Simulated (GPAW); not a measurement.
# NaCl (Fm-3m) in GPAW: further runs

One crystal, NaCl, is run at these levels: PBE, r2SCAN, HSE06; tasks: equation of state, band structure.

All numbers are computed with GPAW 26.7.0; they aren't measurements. Logs are shortened: lines on timing, memory, paths and dates and some standing lists are left out, and cuts for length are marked. The log counts tension as positive stress, the text compression.

## (1) The structure

Symmetry: Fm-3m, No. 225, cubic system. The conventional cell has a = 5.588 Å, b = 5.588 Å, c = 5.588 Å, α = 90.00°, β = 90.00°, γ = 90.00°. Around Cl (site symmetry m-3m) lie 6 Na at 2.79 Å. Na (site symmetry m-3m) is surrounded by 6 Cl at 2.79 Å.

The cell is a database's computed one.

## (2) Equation of state, PBE

Contents of run.py:

```python
from ase.eos import EquationOfState
from ase.io import Trajectory, read
from ase.units import GPa
from gpaw import GPAW, PW, setup_paths

setup_paths.insert(0, '.')

atoms = read('NaCl.xyz')

traj = Trajectory('eos.traj', 'w')
volumes, energies = [], []
for x in [0.94, 0.96, 0.98, 1.0, 1.02, 1.04, 1.06]:
    a = atoms.copy()
    a.set_cell(atoms.cell * x**(1 / 3), scale_atoms=True)
    calc = GPAW(mode=PW(800),
                xc='PBE',
                kpts={'size': (7, 7, 7), 'gamma': True},
                occupations={'name': 'fermi-dirac', 'width': 0.05},
                setups={'Cl': 'jth', 'Na': 'jth'},
                nbands=-8,
                convergence={'density': 1e-05, 'energy': 1e-05},
                maxiter=150,
                txt=f'eos-{x:.2f}.txt')
    a.calc = calc
    energies.append(a.get_potential_energy(force_consistent=True))
    volumes.append(a.get_volume())
    p = -a.get_stress()[:3].mean() / GPa
    calc.write(f'eos-{x:.2f}.gpw')
    traj.write(a)
    print(f'{x:.2f} {volumes[-1]:10.4f} A^3 {energies[-1]:14.6f} eV {p:9.3f} GPa', flush=True)

v0, e0, B = EquationOfState(volumes, energies, eos='birchmurnaghan').fit()
print(f'V0 = {v0:.4f} A^3, E0 = {e0:.6f} eV, B0 = {B / GPa:.2f} GPa')
```

Contents of NaCl.xyz:

```xyz
2
Lattice="0.0000000000 2.7940632177 2.7940632177 2.7940632177 0.0000000000 2.7940632177 2.7940632177 2.7940632177 0.0000000000" Properties=species:S:1:pos:R:3 pbc="T T T"
Cl     2.7940632177      2.7940632177      2.7940632177
Na     0.0000000000      0.0000000000      0.0000000000
```

Potentials or basis: JTH PAW 2.0, PBE, pw.

Started as:

```sh
OMP_NUM_THREADS=1 python run.py
```

The log of the run:

```text
__  _  _
 | _ |_)|_||  |
 |__||  | ||/\| - 26.7.0

Input parameters:
  mode=PW(ecut=800.0),
  convergence={'density': 1e-05, 'energy': 1e-05},
  kpts=MonkhorstPack(size=(7, 7, 7), gamma=True),
  maxiter=150,
  nbands=-8,
  occupations=Occupations(name='fermi-dirac', width=0.05),
  setups={'Cl': 'jth', 'Na': 'jth'},
  xc=XC(name='PBE')

Diagonalizing LCAO Hamiltonian
Converting LCAO to pw mode

                Cl

       Na

Atoms  # Å, Bohr magnetons
|   | symbol |        x |        y |        z |    initial magnetic moments |
|---|--------|----------|----------|----------|-----------------------------|
| 0 |     Cl | 2.737026 | 2.737026 | 2.737026 | ( 0.0000,  0.0000,  0.0000) |
| 1 |     Na | 0.000000 | 0.000000 | 0.000000 | ( 0.0000,  0.0000,  0.0000) |

Unit cell  # Å
| periodic |        x |        y |        z |  lengths |    angles |
|----------|----------|----------|----------|----------|-----------|
|      yes | 0.000000 | 2.737026 | 2.737026 | 3.870739 | 60.000000 |
|      yes | 2.737026 | 0.000000 | 2.737026 | 3.870739 | 60.000000 |
|      yes | 2.737026 | 2.737026 | 0.000000 | 3.870739 | 60.000000 |

Number of symmetries: 48
Symmetry operations  # r_c * U_cc + t_c -> r_c
|    | kind |            matrix            |
|----|------|------------------------------|
|  0 |  σ   |  1, 0, 0,  1, 0,-1,  1,-1, 0 |
|  1 |  C2  |  1, 0, 0,  1,-1, 0,  1, 0,-1 |
|  2 |  E   |  1, 0, 0,  0, 1, 0,  0, 0, 1 |
|  3 |  σ   |  1, 0, 0,  0, 0, 1,  0, 1, 0 |
|  4 |  C4  |  1, 0,-1,  1, 0, 0,  1,-1, 0 |
|  5 |  S6  |  1, 0,-1,  1,-1, 0,  1, 0, 0 |
|  6 |  σ   |  1, 0,-1,  0, 1,-1,  0, 0,-1 |
|  7 |  C3  |  1, 0,-1,  0, 0,-1,  0, 1,-1 |
|  8 |  S6  |  1,-1, 0,  1, 0, 0,  1, 0,-1 |
|  9 |  C4  |  1,-1, 0,  1, 0,-1,  1, 0, 0 |
| 10 |  C3  |  1,-1, 0,  0,-1, 1,  0,-1, 0 |
| 11 |  σ   |  1,-1, 0,  0,-1, 0,  0,-1, 1 |
| 12 |  σ   |  0, 1, 0,  1, 0, 0,  0, 0, 1 |
| 13 |  C4  |  0, 1, 0,  0, 1,-1, -1, 1, 0 |
| 14 |  C3  |  0, 1, 0,  0, 0, 1,  1, 0, 0 |
| 15 |  S6  |  0, 1, 0, -1, 1, 0,  0, 1,-1 |
| 16 |  C2  |  0, 1,-1,  1, 0,-1,  0, 0,-1 |
| 17 |  σ   |  0, 1,-1,  0, 1, 0, -1, 1, 0 |
| 18 |  S4  |  0, 1,-1,  0, 0,-1,  1, 0,-1 |
| 19 |  C4  |  0, 1,-1, -1, 1, 0,  0, 1, 0 |
| 20 |  C3  |  0, 0, 1,  1, 0, 0,  0, 1, 0 |
| 21 |  σ   |  0, 0, 1,  0, 1, 0,  1, 0, 0 |
| 22 |  S6  |  0, 0, 1,  0,-1, 1, -1, 0, 1 |
| 23 |  C4  |  0, 0, 1, -1, 0, 1,  0,-1, 1 |
| 24 |  S4  |  0, 0,-1,  1, 0,-1,  0, 1,-1 |
| 25 |  C3  |  0, 0,-1,  0, 1,-1,  1, 0,-1 |
| 26 |  C2  |  0, 0,-1,  0,-1, 0, -1, 0, 0 |
| 27 |  S6  |  0, 0,-1, -1, 0, 0,  0,-1, 0 |
| 28 |  S4  |  0,-1, 1,  1,-1, 0,  0,-1, 0 |
| 29 |  C4  |  0,-1, 1,  0, 0, 1, -1, 0, 1 |
| 30 |  C2  |  0,-1, 1,  0,-1, 0,  1,-1, 0 |
| 31 |  σ   |  0,-1, 1, -1, 0, 1,  0, 0, 1 |
| 32 |  C3  |  0,-1, 0,  1,-1, 0,  0,-1, 1 |
| 33 |  S6  |  0,-1, 0,  0, 0,-1, -1, 0, 0 |
| 34 |  S4  |  0,-1, 0,  0,-1, 1,  1,-1, 0 |
| 35 |  C2  |  0,-1, 0, -1, 0, 0,  0, 0,-1 |
| 36 |  C2  | -1, 1, 0,  0, 1, 0,  0, 1,-1 |
| 37 |  S6  | -1, 1, 0,  0, 1,-1,  0, 1, 0 |
| 38 |  S4  | -1, 1, 0, -1, 0, 1, -1, 0, 0 |
| 39 |  C3  | -1, 1, 0, -1, 0, 0, -1, 0, 1 |
| 40 |  S6  | -1, 0, 1,  0, 0, 1,  0,-1, 1 |
| 41 |  C2  | -1, 0, 1,  0,-1, 1,  0, 0, 1 |
| 42 |  C3  | -1, 0, 1, -1, 1, 0, -1, 0, 0 |
| 43 |  S4  | -1, 0, 1, -1, 0, 0, -1, 1, 0 |
| 44 |  C2  | -1, 0, 0,  0, 0,-1,  0,-1, 0 |
| 45 |  i   | -1, 0, 0,  0,-1, 0,  0, 0,-1 |
| 46 |  σ   | -1, 0, 0, -1, 1, 0, -1, 0, 1 |
| 47 |  C2  | -1, 0, 0, -1, 0, 1, -1, 1, 0 |

BZ-sampling:
  Number of BZ points: 343
  Number of IBZ points: 20

  Monkhorst-Pack size: [7, 7, 7]
  Monkhorst-Pack shift: [0, 0, 0]

K-points  # in reciprocal-cell coordinates
|     |                                coordinates |     weight |
|-----|--------------------------------------------|------------|
|   0 | (  0.00000000,   0.00000000,   0.00000000) | 0.00291545 |
|   1 | (  0.14285714,   0.14285714,   0.00000000) | 0.01749271 |
|   2 | (  0.14285714,   0.14285714,   0.14285714) | 0.02332362 |
|   3 | (  0.28571429,   0.14285714,   0.14285714) | 0.03498542 |
|   4 | (  0.28571429,   0.28571429,   0.00000000) | 0.01749271 |
|   5 | (  0.28571429,   0.28571429,   0.14285714) | 0.06997085 |
|   6 | (  0.28571429,   0.28571429,   0.28571429) | 0.02332362 |
|   7 | (  0.42857143,  -0.28571429,  -0.28571429) | 0.03498542 |
|   8 | (  0.42857143,   0.28571429,  -0.42857143) | 0.13994169 |
|   9 | (  0.42857143,   0.28571429,  -0.28571429) | 0.06997085 |
| ... |                                            |            |
|  19 | (  0.42857143,   0.42857143,   0.42857143) | 0.02332362 |

Plane wave coefficients: 2129
Cutoff: 800.0 eV

Spin-components: 1 (collinear spins)
Bands:           16
Projectors:      8
Spin-degeneracy: 2
Datatype:        complex128

Parallelization:
  kpt:    1
  domain: 1
  band:   1

Density:
  Valence electrons: 16.0
  Components: 1
  Grid points: [27 27 27]
  Charge: 0.0  # |e|

Potential:
  Grid points: [27 27 27]

species:
  Cl:
    name:    Chlorine
    Z:       17.0
    valence: 7
    core:    10
    charge:  0.0  # [|e|]
    compensation charges:
      type: sinc
      rc: 0.66  # [Å]
      lmax: 2
    cutoffs:
      filter: 0.95  # [Å]
      core: 1.51  # [Å]
    projectors
    | kind |    occ | energy [eV] | rcut [Å] |
    |------|--------|-------------|----------|
    |   3s |  2.000 |     -20.692 |    0.954 |
    |    s |        |      40.817 |    0.954 |
    |   3p |  5.000 |      -8.595 |    0.954 |
    |    p |        |      40.817 |    0.954 |

    Using partial waves for Cl as LCAO basis

  Na:
    name:    Sodium
    Z:       11.0
    valence: 9
    core:    2
    charge:  0.0  # [|e|]
    compensation charges:
      type: sinc
      rc: 0.74  # [Å]
      lmax: 2
    cutoffs:
      filter: 0.85  # [Å]
      core: 0.60  # [Å]
    projectors
    | kind |    occ | energy [eV] | rcut [Å] |
    |------|--------|-------------|----------|
    |   2s |  2.000 |     -56.753 |    0.848 |
    |   3s |  1.000 |      -2.744 |    0.848 |
    |   2p |  6.000 |     -28.673 |    0.794 |
    |   3p |  0.000 |      -0.743 |    0.794 |

    Using partial waves for Na as LCAO basis

Reference energy: -16975.012371  # eV

eigensolver:
  PPCG
  Converge bands: occupied
  niter=2

density mixing:
  MSR1-Mixer
  Pratt-step length: 0.05
  Maximum mixing coefficient: 0.75
  Old densities: 10
  SVD Regularization: 0.005
  Good broyden scale: 1.0
  Trust region scale: 1.0
  Backstep threshold: 4.0
  History deletion threshold: 6.0
  Fourier metric: weight=20.0, sigma=0.015

occupation numbers:
  Fermi-Dirac:
    width: 0.0500  # eV

poisson solver:
  ecut: 6400.0  # eV

xc functional:
  name: PBE with 2 nearest neighbor stencil

convergence criteria:
- Maximum integral of absolute [dens]ity change: 1e-05 electrons / valence electron
- Maximum [total energy] change in last 3 cyles: 1e-05 eV / valence electron
- Maximum integral of absolute [eigenst]ate change: 4e-08 eV^2 / valence electron
maximum number of iterations: 150

SCF iterations
|iter     | |      energy | eigst |  dens |
|---------|-|-------------|-------|-------|
|iter:   1| |   -6.936539 | -1.38 |       |
|iter:   2| |   -6.915420 | -2.68 | -1.36 |
|iter:   3| |   -6.823794 | -2.31 | -1.40 |
|iter:   4| |   -6.826194 | -3.59 | -1.93 |
|iter:   5| |   -6.826918 | -4.49 | -2.43 |
|iter:   6| |   -6.826947 | -5.86 | -3.26 |
|iter:   7| |   -6.826949c| -7.09 | -3.86 |
|iter:   8| |   -6.826949c| -7.91c| -4.88 |
|iter:   9| |   -6.826949c| -8.34c| -5.29c|

Converged in 9 steps
Energy contributions relative to reference atoms: (reference = -16975.012371)

Energy contributions:
  Kinetic:          10.280655
  Coulomb:          -9.696870
  Zero:             -0.052646
  External:          0.000000
  Xc:               -7.358088
  Entropy:          -0.000000
  Spinorbit:         0.000000
  ----------------------------
  Free energy:      -6.826949
  Extrapolated:     -6.826949

dipole moment: (-14.524695, -14.524695, -14.524695)  # |e|*Ang

Fermi level: 2.582
Eigenvalues  # (at kpt = [0.000, 0.000, 0.000])
| band index |      eig [eV] | occ [0-2] |
|------------|---------------|-----------|
|          0 |       -48.530 |     2.000 |
|          1 |       -20.441 |     2.000 |
|          2 |       -20.441 |     2.000 |
|          3 |       -20.441 |     2.000 |
|          4 |       -12.635 |     2.000 |
|          5 |         0.243 |     2.000 |
|          6 |         0.243 |     2.000 |
|          7 |         0.243 |     2.000 |
|          8 |         5.736 |     0.000 |
|          9 |        11.430 |     0.000 |
|         10 |        11.430 |     0.000 |
|         11 |        11.430 |     0.000 |
|         12 |        13.656 |     0.000 |
|         13 |        13.656 |     0.000 |
|         14 |        15.552 |     0.000 |
|         15 |        18.261 |     0.000 |

Gap: 5.492 eV
Transition (v -> c):
  (s=0, k=0, n=7, [0.00, 0.00, 0.00]) -> (s=0, k=0, n=8, [0.00, 0.00, 0.00])
No difference between direct/indirect transitions

Stress tensor  # eV/Ang^3
|         x |         y |         z |
|-----------|-----------|-----------|
| -0.024009 |  0.000000 | -0.000000 |
|  0.000000 | -0.024009 |  0.000000 |
| -0.000000 |  0.000000 | -0.024009 |

# Writing to eos-0.94.gpw (mode='')
```

Run time: 76 s. Hardware: 1 thread of Arm Neoverse V2, shared host; peak memory 0.22 GiB.

What came out:

- Equilibrium volume: 23.65 Å³/atom (rough: see the caveat)
- Bulk modulus: 18.9 GPa (rough)

Energy against volume, from the lowest point:
```csv
volume (Å³/atom),energy (meV/atom)
20.504,32.27
20.940,22.61
21.376,14.95
21.813,9.08
22.249,4.99
22.685,1.33
23.121,0.00
```

Caveat: the minimum lies near or beyond the end of the volumes run; the program truncates these outside data sets.

## (3) Band structure, r2SCAN

Contents of run.py:

```python
from ase.dft.bandgap import bandgap
from ase.io import write
from ase.spacegroup import crystal
from ase.units import GPa
from gpaw import GPAW, PW

# Cl 4b
# Na 4a
atoms = crystal(['Cl', 'Na'],
                basis=[[0.5, 0.0, 0.0],
                       [0.0, 0.0, 0.0]],
                spacegroup=225, setting=1,  # Fm-3m
                cellpar=[5.58812644, 5.58812644, 5.58812644, 90.0, 90.0, 90.0],
                primitive_cell=True)

calc = GPAW(mode=PW(800),
            xc='MGGA_X_R2SCAN+MGGA_C_R2SCAN',
            kpts={'size': (7, 7, 7), 'gamma': True},
            occupations={'name': 'fermi-dirac', 'width': 0.05},
            nbands=15,
            convergence={'density': 1e-05, 'energy': 1e-05},
            maxiter=150,
            txt='gpaw.txt')
atoms.calc = calc
energy = atoms.get_potential_energy()
forces = atoms.get_forces()
stress = atoms.get_stress()
calc.write('gs.gpw')
write('result.traj', atoms)
print(f'Energy: {energy:.6f} eV')
print('Forces (eV/A):')
print(forces.round(4))
print('Stress (GPa):', (stress / GPa).round(3))
print('Fermi level:', round(calc.get_fermi_level(), 4), 'eV')
print(f'Gap: {bandgap(calc)[0]:.4f} eV, direct: {bandgap(calc, direct=True)[0]:.4f} eV')

path = atoms.cell.bandpath('GXWKGLUWLK,UX', npoints=100, eps=1e-4)
bs_calc = calc.fixed_density(kpts=path, symmetry='off', nbands=26,
                             convergence={'bands': 'CBM+6.0', 'eigenstates': 1e-6}, txt='bands.txt')
bs = bs_calc.band_structure()
bs.write('bs.json')
print(f'Gap on the path: {bandgap(bs_calc)[0]:.4f} eV')
```

Potentials or basis: GPAW PAW data sets (gpaw-data 1.2.1), pw.

Started as:

```sh
OMP_NUM_THREADS=1 python run.py
```

It took 3.1 min on 1 thread of Arm Neoverse V2, shared host; peak memory 0.39 GiB.

It converged, with:

```yaml
Free_energy: -13.5482 eV
Pressure: 0.4 GPa
Band_gap_on_the_k_mesh: 6.02 eV, direct
Band_gap_along_the_path: 6.02 eV, direct
```

Levels at the corners of the path, in eV from the valence-band top:
| point | band 4 | band 5 | band 6 | band 7 | band 8 | band 9 | band 10 | band 11 |
| --- | --- | --- | --- | --- | --- | --- | --- | --- |
| Γ | -13.29 | 0.00 | 0.00 | 0.00 | 6.02 | 11.76 | 11.76 | 11.76 |
| X | -12.86 | -1.75 | -0.63 | -0.63 | 8.47 | 8.60 | 12.41 | 15.97 |
| W | -12.84 | -1.25 | -1.25 | -0.79 | 9.82 | 10.43 | 10.43 | 12.35 |
| K | -12.85 | -1.48 | -1.17 | -0.53 | 9.01 | 9.87 | 11.45 | 13.73 |
| Γ | -13.29 | 0.00 | 0.00 | 0.00 | 6.02 | 11.76 | 11.76 | 11.76 |
| L | -12.91 | -2.01 | -0.29 | -0.29 | 7.97 | 11.73 | 11.73 | 11.84 |
| U | -12.85 | -1.48 | -1.17 | -0.53 | 9.01 | 9.87 | 11.45 | 13.73 |
| W | -12.84 | -1.25 | -1.25 | -0.79 | 9.82 | 10.43 | 10.43 | 12.35 |
| L | -12.91 | -2.01 | -0.29 | -0.29 | 7.97 | 11.73 | 11.73 | 11.84 |
| K | -12.85 | -1.48 | -1.17 | -0.53 | 9.01 | 9.87 | 11.45 | 13.73 |
| U | -12.85 | -1.48 | -1.17 | -0.53 | 9.01 | 9.87 | 11.45 | 13.73 |
| X | -12.86 | -1.75 | -0.63 | -0.63 | 8.47 | 8.60 | 12.41 | 15.97 |

Caveat: the PAW data sets were made with another functional, which shifts forces and pressure a little. r2SCAN opens gaps a little over a GGA but as a rule still falls short of measured ones.

[end of part 1 of 2]
